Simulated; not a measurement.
## Forms of GeBr4: one energy to predict

Theory: DFT PBE, scalar-relativistic, plane waves, PAW. Settings: cutoff 420 eV, Γ-centred meshes spaced at most about 0.3 Å⁻¹, and about 0.25 Å⁻¹ or finer for metals (2π included), Gaussian smearing. No spin polarisation.

All energies are static (0 K, no zero-point motion). Rows are sorted by volume; energies count from the lowest form computed. Coordination counts Br atoms around Ge (those within 1.25 times the shortest such distance or 1.15 times the sum of covalent radii; a plus sign parts nearer from farther groups). The table shows 7 of 10 forms computed.

| row | form | source | atoms | coordination | V (Å³/atom) | gap on mesh (eV) | ΔE (meV/atom) |
| --- | --- | --- | --- | --- | --- | --- | --- |
| 1 | P6/mmm | invented | 5 | Ge 2+6 | 34.5 | 0 | 584 |
| 2 | Cmmm | invented | 5 | Ge 2+4 | 36.2 | 0.49 | ? |
| 3 | Pa-3 | COD | 40 | Ge 4 | 47.7 | 2.97 | 0 |
| 4 | P2_12_12 | invented | 10 | Ge 4 | 49.7 | 3.06 | 1 |
| 5 | P6_3mc | invented | 10 | Ge 4 | 50.7 | 2.92 | 6 |
| 6 | P-42_1c | invented | 10 | Ge 4 | 51.9 | 3.07 | 2 |
| 7 | P-43m | invented | 5 | Ge 4 | 54.8 | 2.91 | 9 |

The cell of row 2:

```cif
data_structure
_symmetry_space_group_name_H-M 'Cmmm'
_symmetry_Int_Tables_number 65
_cell_length_a 8.3711
_cell_length_b 11.3901
_cell_length_c 3.8002
_cell_angle_alpha 90.000
_cell_angle_beta 90.000
_cell_angle_gamma 90.000
_cell_volume 362.34
loop_
_atom_site_label
_atom_site_type_symbol
_atom_site_symmetry_multiplicity
_atom_site_Wyckoff_symbol
_atom_site_fract_x
_atom_site_fract_y
_atom_site_fract_z
_atom_site_occupancy
Ge1 Ge 2 a 0.00000 0.00000 0.00000 1
Br1 Br 4 j 0.50000 0.66102 0.50000 1
Br2 Br 4 g 0.28407 0.00000 0.00000 1
```

Task: How far above the lowest form does the open row lie?

Result: 263 meV/atom, which puts it above row 7 and below row 1. Counting Br atoms around Ge, row 2 has Ge 2+4 and the lowest form (row 3) has Ge 4.

The lowest form is a structure that the Crystallography Open Database (COD) lists. Another listed form, in P2_1/c, lies only 1 meV/atom higher, within the functional's error.

Weakly bound directions are ill-defined at this level, which has no dispersion term (Pa-3, P2_12_12, P-42_1c, P6_3mc, P-43m and others), and this can change margins and order among such cells. Kohn–Sham gaps at this level usually fall short of measured ones. The zero gap of P6/mmm may come from the functional, which often closes small gaps. Cells relaxed within their symmetry can be saddle points. Some types were kept out of the candidates beforehand, so the set may lack a known form.
